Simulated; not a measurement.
## AlN: a jump of Bi

Level of theory: DFT PBE, scalar-relativistic, plane waves, PAW. (420 eV cutoff, 2×2×2 k-mesh, shifted by half a step, Gaussian smearing of 0.02 eV, no spin polarisation)

Host crystal, relaxed:

```cif
data_structure
_symmetry_space_group_name_H-M 'P 1'
_symmetry_Int_Tables_number 1
_cell_length_a 3.1135
_cell_length_b 3.1135
_cell_length_c 3.1135
_cell_angle_alpha 60.000
_cell_angle_beta 60.000
_cell_angle_gamma 60.000
_cell_volume 21.34
loop_
_atom_site_label
_atom_site_type_symbol
_atom_site_fract_x
_atom_site_fract_y
_atom_site_fract_z
_atom_site_occupancy
Al1 Al 0.00000 0.00000 0.00000 1
N1 N 0.75000 0.75000 0.75000 1
```

In a supercell of 32 host sites, Bi trades places with a neighbouring N vacancy, moving 2.73 Å between the relaxed ends. Climbing-image nudged elastic band at fixed cell with images 0 (start) to 6 (end), the path measured over all atoms, converged to 0.05 eV/Å; the order of the saddle wasn't checked, and the small cell leaves errors of about a tenth of an eV.

Supercell rows in host cell vectors: 1 1 -3; -3 1 1; 1 1 1. Bi was set at (0.750, 0.750, 0.750) of the host cell.

At the relaxed start Bi has 1 Al at 2.41 Å, 2 Al at 2.42 Å, 1 Al at 2.48 Å, 2 N at 3.17 Å.

A cell with an odd number of electrons and no spin polarisation is a metal by construction and may be lower with spin. Spin-orbit coupling is left out, which matters for the bands and energies of heavy elements.

Q: What barrier does the band give, and what surrounds the atom at the top?

A: 1.53 eV at image 3, where Bi has 1 Al at 2.54 Å, 4 Al at 2.66 Å, 2 N at 2.90 Å, 2 Al at 3.06 Å.

Cost: 1 run of about 15 core-minutes, on Arm Neoverse V2 (shared hosts).